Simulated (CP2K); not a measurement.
**SiNi under changes of volume**

One of the cells (11.288 Å³/atom); the others are scaled copies at fixed shape and fractional positions:

```
Ni Si
1.0
     2.94277    0.00000    0.00000
     0.00000    3.28033    0.00000
     0.00000    0.00000    4.67745
Ni Si
2 2
Direct
  0.50000 0.50000 0.34250
  0.00000 0.00000 0.65750
  0.50000 0.50000 0.84314
  0.00000 0.00000 0.15686
```

The cell is a database's computed one.

* Program: CP2K 2026.2
* Functional: PBE
* Potentials or basis: GTH_POTENTIALS Ni GTH-PBE-q18; POTENTIAL_UZH Si GTH-PBE-q4; TZVP-MOLOPT-SR-GTH, TZVP-MOLOPT-PBE-GTH basis
* Density cutoff: 8163 eV
* k mesh: 9 × 8 × 6
* Occupations: fermi-dirac, width 0.05 eV
* Spin: collinear spin, ferromagnetic start
* Starting moments: [1.0, 1.0, 0.0, 0.0] μB

```tsv
volume (Å³/atom)	energy over the lowest point (meV/atom)	pressure (GPa)	largest force (eV/Å)
10.611	67.02	21.9	0.155
10.837	40.09	16.4	0.088
11.062	20.54	11.3	0.039
11.288	7.88	6.8	0.050
11.514	?	?	?
11.740	0.00	-0.9	0.153
11.965	3.60	-4.1	0.198
```

What does the run at 11.514 Å³/atom give?

Energy over the lowest point 1.24 meV/atom; pressure 2.7 GPa; largest force 0.103 eV/Å.

Worked out: A Birch-Murnaghan fit of order 3 (a polynomial in V^(-2/3)) to the other rows has its minimum at 11.68 Å³/atom with B0 = V·E''(V) = 184 GPa and B' = 4.6 at fixed shape and positions, which overstates the stiffness. It gives 1.20 meV/atom at 11.514 Å³/atom, against the run's 1.24, and -dE/dV = 2.7 GPa, against 2.7.

Energies are extrapolated to zero smearing.

Caveats: the basis of atomic orbitals isn't converged, which shifts pressures, moduli and gaps.

Cost: 7 timed runs behind this (PBE single point; inputs of 4 atoms) needed 86 s to 2.2 min of wall time each (median 93 s), on 2 MPI ranks of Arm Neoverse V1. Launch command: `OMP_NUM_THREADS=1 mpirun -n 2 cp2k.psmp -i sini_eos.inp -o sini_eos.out`. The hosts were shared with other jobs.
